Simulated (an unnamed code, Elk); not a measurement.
**BeTe (F-43m): several responses side by side**

The conventional cell has a = 5.606 Å, b = 5.606 Å, c = 5.606 Å, α = 90.00°, β = 90.00°, γ = 90.00°. Be (atom 1) is surrounded by 4 Te at 2.43 Å. Te (atom 2) has 4 Be at 2.43 Å as nearest neighbours.

The unnamed code runs use the cell relaxed by PAW under their functional, Elk runs the cell as listed.

(1) What are its gap and electron mass? (PBEsol, all-electron LAPW in the unnamed code, scalar-relativistic; a = 5.606 Å; k mesh 8×8×8, fixed occupations, basis error target 1 meV/atom)

(2) How far does TB-mBJ open the gap? (TB-mBJ, all-electron APW+lo in Elk 11.2.3 with local patches, scalar-relativistic; a = 5.540 Å; k mesh 16×16×16, Fermi-Dirac smearing of 0.027 eV, RKmax 7.5; semilocal: LDA on 16×16×16)

(3) How stiff is it? (PBEsol, all-electron LAPW in the unnamed code, scalar-relativistic; a = 5.606 Å; k mesh 8×8×8, strains of ±0.005, fixed occupations, basis error target 0.5 meV/atom)

(4) How does it vibrate? (PBEsol, all-electron LAPW in the unnamed code, scalar-relativistic; a = 5.606 Å; k mesh 6×6×6, fixed occupations, basis error target 0.5 meV/atom; q mesh 2×2×2)

(5) How does it screen a field? (PBEsol, PAW on the unnamed code's default frozen-core files (fitted under PBE), scalar-relativistic; a = 5.606 Å; k mesh 6×6×6, fixed occupations, cutoff 420 eV)

(6) How much do local fields and the kernel change ε∞?

## Answers

(1) Kohn-Sham band edges (the gap between refined extrema, the direct gap on the fine mesh): gap = 1.84 eV, least direct gap = 3.61 eV, electron conductivity mass = 0.342 mₑ, ε∞ without local fields (PAW) = 8.15.

(2) Kohn-Sham gaps on a k mesh: semilocal gap = 1.77 eV, TB-mBJ gap = 2.52 eV, c = 1.18.

(3) Elastic moduli (Hill averages, relaxed ions; θ_D from sound speeds over directions): B = 60.2 GPa, G = 41.0 GPa, C11 = 100 GPa, C44 = 50.6 GPa, ν = 0.222, θ_D = 330 K.

(4) Harmonic phonons by finite displacements (no LO-TO term; negative means unstable): highest mode = 542 cm⁻¹, lowest at L = 67.5 cm⁻¹, lowest at X = 94.9 cm⁻¹, highest at Γ = 470 cm⁻¹.

(5) Dielectric response and Born charges by linear response (direction means): ε∞ = 7.54, largest |Z*| = 1.31 e, ε₀ = 8.6.

(6) From 8.15 (independent particles) to 7.54 (linear response), -8 %. The two sums use different k meshes, so a part of a few per cent can be the mesh's.

Known limits: no spin-orbit coupling on heavy atoms (band edges, TB-mBJ); semilocal gaps are low, and light masses and ε∞ follow the gap (band edges); the listed cell is idealised, measured hot or off later refinements (TB-mBJ); TB-mBJ has no energy functional, levels alone carry meaning (TB-mBJ); constants at zero field, no piezoelectric stiffening (moduli); frozen-core PAW files fitted under PBE, their cores solved anew for the functional of the run (field response); zone-boundary modes aren't tested (field response); field response not resolved by the mesh (field response); semilocal gaps are low, so ε∞ comes out large.

Cost (wall time, on one thread of various Arm Neoverse and Intel Xeon processors): PBEsol band structure in the unnamed code (2 runs, 2 atoms), 22 to 26 s each; PBEsol elastic-constant run in the unnamed code (2 atoms), 89 s; PBEsol phonon run in the unnamed code (2 runs), 29 s to 5.9 min each. The hosts were shared with other jobs. The unnamed code was a development build.
